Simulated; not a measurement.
Crystal: VS.

```
V S
1.0
     3.34000    0.00000    0.00000
    -1.67000    2.89252    0.00000
     0.00000    0.00000    5.78500
V S
2 2
Cartesian
  0.0000 0.0000 0.0000
  0.0000 0.0000 2.8925
  0.0000 1.9283 1.4462
  1.6700 0.9642 4.3387
```

Base run:

| Item | Value |
| --- | --- |
| Program | unnamed code |
| Functional | PBEsol |
| Potentials or basis | all-electron LAPW, scalar-relativistic |
| Cutoff | 231 eV (chosen from the basis error) |
| Basis error allowed | 0.002 eV/atom |
| k mesh | 7 × 7 × 4 |
| Occupations | gaussian, width 0.05 eV |
| Spin | collinear spin, random start |
| Starting moments | [-1.63, -0.45, 0.0, 0.0] μB |
| Hubbard terms | V d U = 2 eV |

Its results: band gap on the k mesh 0.53 eV, indirect (least direct gap 0.65 eV); pressure 17.7 GPa; net moment 0.00 μB per cell; site moments V -2.35, +2.35; S +0.00 μB.

**Question.** The run is repeated on the same cell with these changes: hubbard terms from V d U = 2 eV to V d U = 3 eV; moments at the start from [-1.63, -0.45, 0.0, 0.0] to [-1.09, 0.71, 0.0, 0.0]. What comes out?

**Answer.** Band gap on the k mesh 1.20 eV, indirect (least direct gap 1.44 eV); pressure 22.6 GPa; net moment 0.00 μB per cell; site moments V -2.48, +2.48; S -0.00 μB.

Caveats: the magnetic state may not be the lowest; U is the effective U less J, on atomic orbitals that reach past the spheres; an odd mesh through Γ misses points on the zone boundary, where band edges often lie; the starting moments weren't kept (some runs).

Cost: of two timed runs behind this (PBEsol+U single point; inputs of 4 atoms), the shorter took 34 s of wall time and the longer 1.8 min, on 4 threads of Intel Xeon at 2.5 GHz (Skylake/Cascade Lake). Launch command: `dft run input.yaml --threads 4 --pin off --max-ram 12288MiB --backend cpu --events-out ev --progress --plain --runs-dir out`. The hosts were shared with other jobs. The program was a development build.
